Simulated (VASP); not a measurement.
# SiRu (Pm-3m) in VASP: further runs

One crystal, SiRu, is run at these levels: PBEsol, RPBE; tasks: relaxation of cell and atoms.

Program: VASP 6.6.1. These are calculated values, not measurements. Logs are shortened: lines on timing, memory, paths and dates and some standing lists are left out, and cuts for length are marked.

## (1) The structure

The structure is cubic, space group Pm-3m (No. 221). The conventional cell has a = 2.916 Å, b = 2.916 Å, c = 2.916 Å, α = 90.00°, β = 90.00°, γ = 90.00°. Around Si (site symmetry m-3m) lie 8 Ru at 2.53 Å. Around Ru (site symmetry m-3m) lie 8 Si at 2.53 Å.

The cell comes from a database or a generator and needn't be the stable form of this composition.

## (2) Relaxation of cell and atoms, PBEsol

INCAR reads:

```
PREC = Accurate ; ENCUT = 580
EDIFF = 1E-7 ; ISMEAR = 0
SIGMA = 0.1 ; LREAL = False
LASPH = True ; NELM = 100
ALGO = Normal ; ISIF = 3
LWAVE = False ; LCHARG = False
GGA = PS ; IBRION = 2
NSW = 90 ; EDIFFG = -0.005
```

KPOINTS reads:

```
Automatic mesh
0
Gamma
  14 14 14
```

POSCAR reads:

```
SiRu
1.0
    2.9161240700      0.0000000000      0.0000000000
    0.0000000000      2.9161240700      0.0000000000
    0.0000000000      0.0000000000      2.9161240700
Si Ru
1 1
Direct
    0.5000000000      0.5000000000      0.5000000000
    0.0000000000      0.0000000000      0.0000000000
```

Potentials or basis: VASP PAW PBE potentials, release 64 (Si, Ru).

On the command line:

```
cat potpaw_PBE.64/Si/POTCAR potpaw_PBE.64/Ru/POTCAR > POTCAR
mpirun -np 1 vasp_std > vasp.out
```

OUTCAR:

```text
PREC = Accurate
   ENCUT = 580
   EDIFF = 1E-7
   ISMEAR = 0
   LREAL = False
   LASPH = True
   NELM = 100
   ISIF = 3
   GGA = PS
   IBRION = 2
   NSW = 90
   EDIFFG = -0.005

 ion  position               nearest neighbor table
   1  0.500  0.500  0.500-   2 2.53   2 2.53   2 2.53   2 2.53   2 2.53   2 2.53   2 2.53   2 2.53

   2  0.000  0.000  0.000-   1 2.53   1 2.53   1 2.53   1 2.53   1 2.53   1 2.53   1 2.53   1 2.53

  LATTYP: Found a simple cubic cell.
 ALAT       =     2.9161240700

  Lattice vectors:

 A1 = (   2.9161240700,   0.0000000000,   0.0000000000)
 A2 = (   0.0000000000,   2.9161240700,   0.0000000000)
 A3 = (   0.0000000000,   0.0000000000,   2.9161240700)

Analysis of symmetry for initial positions (statically):
=====================================================================
 Subroutine PRICEL returns:
 Original cell was already a primitive cell.

 Routine SETGRP: Setting up the symmetry group for a
 simple cubic supercell.

 Subroutine GETGRP returns: Found 48 space group operations
 (whereof 48 operations were pure point group operations)
 out of a pool of 48 trial point group operations.

The static configuration has the point symmetry O_h .

Analysis of symmetry for dynamics (positions and initial velocities):
=====================================================================
 Subroutine PRICEL returns:
 Original cell was already a primitive cell.

 Routine SETGRP: Setting up the symmetry group for a
 simple cubic supercell.

 Subroutine GETGRP returns: Found 48 space group operations
 (whereof 48 operations were pure point group operations)
 out of a pool of 48 trial point group operations.

The dynamic configuration has the point symmetry O_h .

 Subroutine INISYM returns: Found 48 space group operations
 (whereof 48 operations are pure point group operations),
 and found     1 'primitive' translations

----------------------------------------------------------------------------------------

                                     Primitive cell

  volume of cell :      24.7981

  direct lattice vectors                    reciprocal lattice vectors
     2.916124070  0.000000000  0.000000000     0.342920938  0.000000000  0.000000000
     0.000000000  2.916124070  0.000000000     0.000000000  0.342920938  0.000000000
     0.000000000  0.000000000  2.916124070     0.000000000  0.000000000  0.342920938

  length of vectors
     2.916124070  2.916124070  2.916124070     0.342920938  0.342920938  0.342920938

  position of ions in fractional coordinates (direct lattice)
     0.500000000  0.500000000  0.500000000
     0.000000000  0.000000000  0.000000000

  ion indices of the primitive-cell ions
   primitive index   ion index
                 1           1
                 2           2

----------------------------------------------------------------------------------------

 KPOINTS: Automatic mesh

Automatic generation of k-mesh.
 Grid dimensions read from file:
 generate k-points for:   14   14   14

 Generating k-lattice:

  Cartesian coordinates                     Fractional coordinates (reciprocal lattice)
     0.024494353  0.000000000  0.000000000     0.071428571  0.000000000  0.000000000
     0.000000000  0.024494353  0.000000000     0.000000000  0.071428571  0.000000000
     0.000000000  0.000000000  0.024494353     0.000000000  0.000000000  0.071428571

  Length of vectors
     0.024494353  0.024494353  0.024494353

  Shift w.r.t. Gamma in fractional coordinates (k-lattice)
     0.000000000  0.000000000  0.000000000

 Subroutine IBZKPT returns following result:
 ===========================================

 Found    120 irreducible k-points:

 Following reciprocal coordinates:
            Coordinates               Weight
  0.000000  0.000000  0.000000      1.000000
  0.071429  0.000000  0.000000      6.000000
  0.142857  0.000000  0.000000      6.000000
  0.214286  0.000000  0.000000      6.000000
  0.285714  0.000000  0.000000      6.000000
  0.357143  0.000000  0.000000      6.000000
[... 16 lines left out ...]
  0.285714  0.214286  0.000000     24.000000
  0.357143  0.214286  0.000000     24.000000
 [... further k-points ...]
   k-points           NKPTS =    120   k-points in BZ     NKDIM =    120   number of bands    NBANDS=     10
   number of dos      NEDOS =    301   number of ions     NIONS =      2
   total plane-waves  NPLWV =  13824
   dimension x,y,z NGX =    24 NGY =   24 NGZ =   24
   dimension x,y,z NGXF=    48 NGYF=   48 NGZF=   48
   ions per type =               1   1
   NGX,Y,Z   is equivalent  to a cutoff of  13.68, 13.68, 13.68 a.u.
   NGXF,Y,Z  is equivalent  to a cutoff of  27.36, 27.36, 27.36 a.u.
 SYSTEM =  unknown system
   PREC   = accura    normal or accurate (medium, high low for compatibility)
   ISTART =      0    job   : 0-new  1-cont  2-samecut
   ICHARG =      2    charge: 1-file 2-atom 10-const
   ISPIN  =      1    spin polarized calculation?
   LNONCOLLINEAR =      F non collinear calculations
   LSORBIT =      F    spin-orbit coupling
   LASPH  =      T    aspherical Exc in radial PAW
   ENCUT  =  580.0 eV  42.63 Ry    6.53 a.u.   5.73  5.73  5.73*2*pi/ulx,y,z
   NELM   =    100;   NELMIN=  2; NELMDL= -5     # of ELM steps
   EDIFF  = 0.1E-06   stopping-criterion for ELM
   LREAL  =      F    real-space projection
   EDIFFG = -.5E-02   stopping-criterion for IOM
   NSW    =     90    number of steps for IOM
   IBRION =      2    ionic relax: 0-MD 1-quasi-New 2-CG
   NFREE  =      1    steps in history (QN), initial steepest desc. (CG)
   ISIF   =      3    stress and relaxation
   ISYM   =      2    0-nonsym 1-usesym 2-fastsym
   POTIM  = 0.5000    time-step for ionic-motion
   TEBEG  =    0.0;   TEEND  =   0.0 temperature during run
   PSTRESS=    0.0 pullay stress
   NELECT =      12.0000    total number of electrons
   NUPDOWN=      -1.0000    fix difference up-down
   EMIN   =  10.00;   EMAX   =-10.00  energy-range for DOS
   EFERMI =   0.00;   METHOD = LEGACY
   ISMEAR =     0;   SIGMA  =   0.10  broadening in eV -4-tet -1-fermi 0-gaus
   EFERMI_NEDOS =   21; number of points for ismear=-14 and -15
   IALGO  =     38    algorithm
   IMIX   =      4    mixing-type and parameters
     AMIX     =   0.40;   BMIX     =  1.00
     AMIX_MAG =   1.60;   BMIX_MAG =  1.00
  volume/ion in A,a.u.               =      12.40        83.67
  Fermi-wavevector in a.u.,A,eV,Ry     =   1.285275  2.428817 22.475882  1.651931
  Thomas-Fermi vector in A             =   2.417419
   LORBIT       =      0    0 simple, 1 ext, 2 COOP (PROOUT), +10 PAW based schemes
   GGA     = PS    functional components
   LHFCALC =     F    Hartree Fock is set to
   AEXX    =    0.0000 exact exchange contribution
   IVDW    =     0    specifies the selected vdW correction
   LEPSILON=     F    determine dielectric tensor
   LRPA    =     F    only Hartree local field effects (RPA)
 conjugate gradient relaxation of ions
 non-spin polarized calculation
 Gauss-broadening in eV      SIGMA  =   0.10
  energy-cutoff  :      580.00
  volume of cell :       24.80
 maximum number of plane-waves:       840
 NGX is ok and might be reduce to    24
   NGX = 11   NGY = 11   NGZ = 11

--------------------------------------- Ionic step        1  -------------------------------------------

 number of electron      11.9999999 magnetization

 Free energy of the ion-electron system (eV)
  ---------------------------------------------------
  ext. energy  EPLUGINS =         0.00000000
  ---------------------------------------------------
  free energy    TOTEN  =       -17.35241701 eV

  energy without entropy =      -17.35099616  energy(sigma->0) =      -17.35170658

------------------------ aborting loop because EDIFF is reached ----------------------------------------

  FORCE on cell =-STRESS in cart. coord.  units (eV):
  Direction    XX          YY          ZZ          XY          YZ          ZX
  --------------------------------------------------------------------------------------
  -------------------------------------------------------------------------------------
  Total       -0.1890624     -0.1890624     -0.1890624      0.0000000      0.0000000     -0.0000000
  in kB      -12.2151218    -12.2151218    -12.2151218      0.0000000      0.0000000     -0.0000000
  external PRESSURE =     -12.2151218 kB  Pullay stress =       0.0000000 kB
[... 57 lines left out ...]
  energy  without entropy=      -17.3495848580  energy(sigma->0) =      -17.35027454

--------------------------------------- Ionic step        3  -------------------------------------------

 number of electron      11.9999999 magnetization

 Free energy of the ion-electron system (eV)
  ---------------------------------------------------
  ext. energy  EPLUGINS =         0.00000000
  ---------------------------------------------------
  free energy    TOTEN  =       -17.35284081 eV

  energy without entropy =      -17.35142970  energy(sigma->0) =      -17.35213526

 E-fermi :  13.3595     XC(G=0): -13.1951

 val. band max:       13.3437092490   @ k =   0.5000   0.3571   0.2857
 cond. band min:      13.4409156912   @ k =   0.5000   0.5000   0.4286
 fundamental gap:      0.0972064422
 Fermi energy:        13.3595128145

 k-point     1 :       0.0000    0.0000    0.0000
  band No.  band energies     occupation
      1       0.0111      2.00000
      2       8.0777      2.00000
      3       8.0777      2.00000
      4      12.3917      2.00000
      5      12.3917      2.00000
      6      12.3917      2.00000
      7      15.9159      0.00000
      8      15.9159      0.00000
      9      15.9159      0.00000
     10      22.7310      0.00000
[... 287 lines left out ...]
 k-point    24 :       0.3571    0.2143    0.0000
  band No.  band energies     occupation
      1       2.8533      2.00000
      2       6.8849      2.00000
      3       8.8902      2.00000
      4       9.9288      2.00000
      5      10.5083      2.00000
      6      11.7444      2.00000
      7      14.2606      0.00000
      8      17.2874      0.00000
      9      20.3786      0.00000
     10      20.5053      0.00000

 [... further k-points ...]

------------------------ aborting loop because EDIFF is reached ----------------------------------------

  FORCE on cell =-STRESS in cart. coord.  units (eV):
  Direction    XX          YY          ZZ          XY          YZ          ZX
  --------------------------------------------------------------------------------------
  -------------------------------------------------------------------------------------
  Total        0.0016665      0.0016665      0.0016665      0.0000000      0.0000000     -0.0000000
  in kB        0.1081487      0.1081487      0.1081487      0.0000000      0.0000000     -0.0000000
  external PRESSURE =       0.1081487 kB  Pullay stress =       0.0000000 kB
[... 17 lines left out ...]
  FREE ENERGIE OF THE ION-ELECTRON SYSTEM (eV)
  ---------------------------------------------------
  free  energy   TOTEN  =       -17.3528408076 eV

  energy  without entropy=      -17.3514297040  energy(sigma->0) =      -17.35213526

 reached required accuracy - stopping structural energy minimisation
```

Run time: 28 s. Hardware: 1 thread of Intel Xeon Platinum 8488C (Sapphire Rapids), shared host; peak memory 0.18 GiB.

What came out:

```
Free energy                            : -17.3528 eV
Relaxed volume                         : 12.34 Å³/atom
Relaxed cell                           : a = 2.912 Å, b = 2.912 Å, c = 2.912 Å, α = 90.00°, β = 90.00°, γ = 90.00°
Space group after relaxing (to 0.05 Å) : Pm-3m (No. 221)
Energy gained by relaxing              : 0.2 meV/atom
Ionic steps                            : 3
Pressure after relaxing                : 0.0 GPa
Band gap on the k mesh                 : none (metal or under the smearing width)
```

Step by step:
| step | energy change (eV) | largest force (eV/Å) | pressure (GPa) | volume (Å³) |
| --- | --- | --- | --- | --- |
| 1 | 0.0000 | 0.0000 | -1.22 | 24.80 |
| 2 | 0.0015 | 0.0000 | 2.67 | 24.46 |
| 3 | -0.0004 | 0.0000 | 0.01 | 24.69 |

Final structure:
```cif
data_structure
_symmetry_space_group_name_H-M 'P 1'
_symmetry_Int_Tables_number 1
_cell_length_a 2.9118
_cell_length_b 2.9118
_cell_length_c 2.9118
_cell_angle_alpha 90.000
_cell_angle_beta 90.000
_cell_angle_gamma 90.000
_cell_volume 24.69
loop_
_atom_site_label
_atom_site_type_symbol
_atom_site_fract_x
_atom_site_fract_y
_atom_site_fract_z
_atom_site_occupancy
Si1 Si 0.50000 0.50000 0.50000 1
Ru1 Ru 0.00000 0.00000 0.00000 1
```

Caveat: the PAW data sets were made with another functional, which shifts forces and pressure a little.

[end of part 1 of 2]
